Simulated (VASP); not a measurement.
# CdTe (P6_3mc) in VASP: further runs, part 2 of 2

VASP 6.6.1.

**3. Single point, r2SCAN**

Input file INCAR:

```
PREC = Accurate
ENCUT = 350
EDIFF = 1E-6
ISMEAR = 0
SIGMA = 0.05
LREAL = F
LASPH = T
NELM = 100
ALGO = Normal
ISIF = 2
LWAVE = F
LCHARG = F
METAGGA = R2SCAN
LMIXTAU = T
NBANDS = 26
ADDGRID = F
```

Input file KPOINTS:

```
regular mesh
0
Gamma
  3 3 2
```

Input file POSCAR:

```
CdTe
1.0
    4.6332671542      0.0000000000      0.0000000000
   -2.3166335771      4.0125270580      0.0000000000
    0.0000000000      0.0000000000      7.6024321800
Te Cd
2 2
Direct
    0.6312480000      0.3140710000      0.8723160000
    0.3231920000      0.6621250000      0.3836760000
    0.6530250000      0.3292040000      0.5078560000
    0.3374040000      0.6721380000      0.0060030000
```

Potentials or basis: VASP PAW PBE potentials, release 64 (Te, Cd).

Command:

```sh
> cat potpaw_PBE.64/Te/POTCAR potpaw_PBE.64/Cd/POTCAR > POTCAR
> mpirun -np 1 vasp_std > vasp.out
```

The run converged, but some of its settings lie outside the range that counts as converged, so its numbers aren't taken as properties of the crystal.

What came out:

| Item | Value |
| --- | --- |
| Free energy | -92.9928 eV |
| Pressure | 0.3 GPa |
| Largest force | 0.625 eV/Å |
| Band gap on the k mesh | 1.13 eV, direct |

Caveat: the k mesh is coarse (spacing up to 0.52 Å⁻¹), so the values aren't converged; the PAW data sets were made with another functional, which shifts forces and pressure a little; spin-orbit coupling is left out, which moves the levels of the heavy elements.

**4. Single point, r2SCAN**

INCAR, as its differences from that of step 3:

```diff
@@ -1,3 +1,3 @@
 PREC = Accurate
-ENCUT = 350
+ENCUT = 400
 EDIFF = 1E-6
```

KPOINTS is that of step 3.

Input file POSCAR:

```
CdTe
1.0
    4.6332671542      0.0000000000      0.0000000000
   -2.3166335771      4.0125270580      0.0000000000
    0.0000000000      0.0000000000      7.6024321800
Te Cd
2 2
Direct
    0.6666666667      0.3333333333      0.8746354400
    0.3333333333      0.6666666667      0.3746354400
    0.6666666667      0.3333333333      0.5003645600
    0.3333333333      0.6666666667      0.0003645600
```

Potentials or basis: VASP PAW PBE potentials, release 64 (Te, Cd).

Command:

```sh
> cat potpaw_PBE.64/Te/POTCAR potpaw_PBE.64/Cd/POTCAR > POTCAR
> mpirun -np 1 vasp_std > vasp.out
```

OUTCAR:

```text
PREC = Accurate
   ENCUT = 400
   EDIFF = 1E-6
   ISMEAR = 0
   LREAL = F
   LASPH = T
   NELM = 100
   ISIF = 2
   METAGGA = R2SCAN

 Found      6 irreducible k-points:

 Following reciprocal coordinates:
            Coordinates               Weight
  0.000000  0.000000  0.000000      1.000000
  0.333333  0.000000  0.000000      6.000000
  0.333333  0.333333  0.000000      2.000000
  0.000000  0.000000  0.500000      1.000000
  0.333333  0.000000  0.500000      6.000000
  0.333333  0.333333  0.500000      2.000000
   k-points           NKPTS =      6   k-points in BZ     NKDIM =      6   number of bands    NBANDS=     26
   number of dos      NEDOS =    301   number of ions     NIONS =      4
   total plane-waves  NPLWV =  45000
   dimension x,y,z NGX =    30 NGY =   30 NGZ =   50
   dimension x,y,z NGXF=    60 NGYF=   60 NGZF=  100
   ions per type =               2   2
   NGX,Y,Z   is equivalent  to a cutoff of  10.76, 10.76, 10.93 a.u.
   NGXF,Y,Z  is equivalent  to a cutoff of  21.53, 21.53, 21.87 a.u.
 SYSTEM =  unknown system
   PREC   = accura    normal or accurate (medium, high low for compatibility)
   ISTART =      0    job   : 0-new  1-cont  2-samecut
   ICHARG =      2    charge: 1-file 2-atom 10-const
[... 57 lines left out ...]

 val. band max:        1.8187348309   @ k =   0.0000   0.0000   0.0000
 cond. band min:       2.9974925994   @ k =   0.0000   0.0000   0.0000
 fundamental gap:      1.1787577685
 Fermi energy:         2.0713980943

 k-point     1 :       0.0000    0.0000    0.0000
  band No.  band energies     occupation
      1      -9.5053      2.00000
      2      -9.1315      2.00000
      3      -6.6805      2.00000
      4      -6.6710      2.00000
      5      -6.6709      2.00000
      6      -6.6246      2.00000
[... 163 lines left out ...]
     25       9.6965      0.00000
     26       9.6965      0.00000

------------------------ aborting loop because EDIFF is reached ----------------------------------------

  FORCE on cell =-STRESS in cart. coord.  units (eV):
  Direction    XX          YY          ZZ          XY          YZ          ZX
  --------------------------------------------------------------------------------------
  -------------------------------------------------------------------------------------
  Total        0.3782624      0.3782624     -0.4861925      0.0000000      0.0000000      0.0000000
  in kB        4.2879123      4.2879123     -5.5113873      0.0000000      0.0000000      0.0000000
  external PRESSURE =       1.0214791 kB  Pullay stress =       0.0000000 kB

 VOLUME and BASIS-vectors are now :
 -----------------------------------------------------------------------------
  energy-cutoff  :      400.00
  volume of cell :      141.34
      direct lattice vectors                 reciprocal lattice vectors
     4.633267154  0.000000000  0.000000000     0.215830421  0.124609752  0.000000000
    -2.316633577  4.012527058  0.000000000     0.000000000  0.249219503  0.000000000
     0.000000000  0.000000000  7.602432180     0.000000000  0.000000000  0.131536852

 POSITION                                       TOTAL-FORCE (eV/Angst)
 -----------------------------------------------------------------------------------
      2.31663      1.33751      6.64936         0.000000     -0.000000     -0.058908
     -0.00000      2.67502      2.84814         0.000000      0.000000     -0.058908
      2.31663      1.33751      3.80399        -0.000000     -0.000000      0.058908
     -0.00000      2.67502      0.00277         0.000000      0.000000      0.058908
 -----------------------------------------------------------------------------------
    total drift:                                0.000000      0.000000     -0.005517

  FREE ENERGIE OF THE ION-ELECTRON SYSTEM (eV)
  ---------------------------------------------------
  free  energy   TOTEN  =       -93.0560039346 eV

  energy  without entropy=      -93.0560039346  energy(sigma->0) =      -93.05600393
```

stdout:

```text
POSCAR found type information on POSCAR TeCd
 POSCAR found :  2 types and       4 ions
 scaLAPACK will be used
 -----------------------------------------------------------------------------
|                                                                             |
|                                                                             |
|     You enforced a specific xc type in the INCAR file but a different       |
|     I HOPE YOU KNOW WHAT YOU ARE DOING!                                     |
|                                                                             |
 -----------------------------------------------------------------------------

 LDA part: xc-table for (None), standard interpolation
 POSCAR, INCAR and KPOINTS ok, starting setup
 FFT: planning ... GRIDC
 FFT: planning ... GRID_SOFT
 FFT: planning ... GRID
 WAVECAR not read
 entering main loop
```

Hardware: 1 thread of Intel Xeon 6975P-C (Granite Rapids), shared host.

The run converged, but some of its settings lie outside the range that counts as converged, so its numbers aren't taken as properties of the crystal.

What came out:

```
Free energy            : -93.0560 eV
Pressure               : 0.1 GPa
Largest force          : 0.059 eV/Å
Band gap on the k mesh : 1.18 eV, direct
```

Caveat: the k mesh is coarse (spacing up to 0.52 Å⁻¹), so the values aren't converged; the PAW data sets were made with another functional, which shifts forces and pressure a little; spin-orbit coupling is left out, which moves the levels of the heavy elements.

**5. Single point, r2SCAN**

INCAR is that of step 4.

KPOINTS is that of step 4.

Input file POSCAR:

```
CdTe
1.0
    4.6332671542      0.0000000000      0.0000000000
   -2.3166335771      4.0125270580      0.0000000000
    0.0000000000      0.0000000000      7.6024321800
Te Cd
2 2
Direct
    0.6312480000      0.3140710000      0.8723160000
    0.3231920000      0.6621250000      0.3836760000
    0.6530250000      0.3292040000      0.5078560000
    0.3374040000      0.6721380000      0.0060030000
```

Potentials or basis: VASP PAW PBE potentials, release 64 (Te, Cd).

Command:

```sh
> cat potpaw_PBE.64/Te/POTCAR potpaw_PBE.64/Cd/POTCAR > POTCAR
> mpirun -np 1 vasp_std > vasp.out
```

OUTCAR:

```text
PREC = Accurate
   ENCUT = 400
   EDIFF = 1E-6
   ISMEAR = 0
   LREAL = F
   LASPH = T
   NELM = 100
   ISIF = 2
   METAGGA = R2SCAN

 Found     10 irreducible k-points:

 Following reciprocal coordinates:
            Coordinates               Weight
  0.000000  0.000000  0.000000      1.000000
  0.333333  0.000000  0.000000      2.000000
  0.000000  0.333333  0.000000      2.000000
 -0.333333  0.333333  0.000000      2.000000
  0.333333  0.333333  0.000000      2.000000
[... 247 lines left out ...]
     25       7.5239      0.00000
     26       7.6732      0.00000

 [... further k-points ...]
[... 5 lines left out ...]
  --------------------------------------------------------------------------------------
  -------------------------------------------------------------------------------------
  Total        0.0100632      0.8425631     -0.0277862     -0.5552368     -0.2946822     -0.2159929
  in kB        0.1140743      9.5511380     -0.3149793     -6.2940615     -3.3404624     -2.4484558
  external PRESSURE =       3.1167443 kB  Pullay stress =       0.0000000 kB

 VOLUME and BASIS-vectors are now :
 -----------------------------------------------------------------------------
  energy-cutoff  :      400.00
  volume of cell :      141.34
      direct lattice vectors                 reciprocal lattice vectors
     4.633267154  0.000000000  0.000000000     0.215830421  0.124609752  0.000000000
    -2.316633577  4.012527058  0.000000000     0.000000000  0.249219503  0.000000000
     0.000000000  0.000000000  7.602432180     0.000000000  0.000000000  0.131536852

 POSITION                                       TOTAL-FORCE (eV/Angst)
 -----------------------------------------------------------------------------------
      2.19715      1.26022      6.63172         0.363325      0.359402      0.358357
     -0.03647      2.65679      2.91687        -0.086748     -0.002516     -0.311340
      2.26299      1.32094      3.86094         0.058416     -0.017728     -0.198449
      0.00619      2.69697      0.04564        -0.334993     -0.339158      0.151431
 -----------------------------------------------------------------------------------
    total drift:                                0.000227      0.000649      0.002290

  FREE ENERGIE OF THE ION-ELECTRON SYSTEM (eV)
  ---------------------------------------------------
  free  energy   TOTEN  =       -92.9964450402 eV

  energy  without entropy=      -92.9964450402  energy(sigma->0) =      -92.99644504
```

OSZICAR:

```text
N       E                     dE             d eps       ncg     rms          rms(c)
DAV:   1     0.107638070883E+03    0.10764E+03   -0.14447E+04   520   0.101E+03
DAV:   2    -0.926677405090E+02   -0.20031E+03   -0.19490E+03   568   0.268E+02
DAV:   3    -0.102064502555E+03   -0.93968E+01   -0.93583E+01   612   0.606E+01
[... 17 lines left out ...]
DAV:  21    -0.929961554718E+02   -0.80269E-04   -0.41050E-05   570   0.503E-02    0.851E-02
DAV:  22    -0.929962116804E+02   -0.56209E-04   -0.12148E-05   534   0.240E-02    0.658E-02
DAV:  23    -0.929964071710E+02   -0.19549E-03   -0.91201E-05   522   0.564E-02    0.139E-02
DAV:  24    -0.929964441328E+02   -0.36962E-04   -0.25490E-05   544   0.363E-02    0.888E-03
DAV:  25    -0.929964450402E+02   -0.90740E-06   -0.47667E-07   414   0.537E-03
   1 F= -.92996445E+02 E0= -.92996445E+02  d E =-.539562E-13
```

Hardware: 1 thread of Intel Xeon 6975P-C (Granite Rapids), shared host.

The run converged, but some of its settings lie outside the range that counts as converged, so its numbers aren't taken as properties of the crystal.

Results:

```
Free energy            : -92.9964 eV
Pressure               : 0.3 GPa
Largest force          : 0.624 eV/Å
Band gap on the k mesh : 1.13 eV, direct
```

Caveat: the k mesh is coarse (spacing up to 0.52 Å⁻¹), so the values aren't converged; the PAW data sets were made with another functional, which shifts forces and pressure a little; spin-orbit coupling is left out, which moves the levels of the heavy elements.
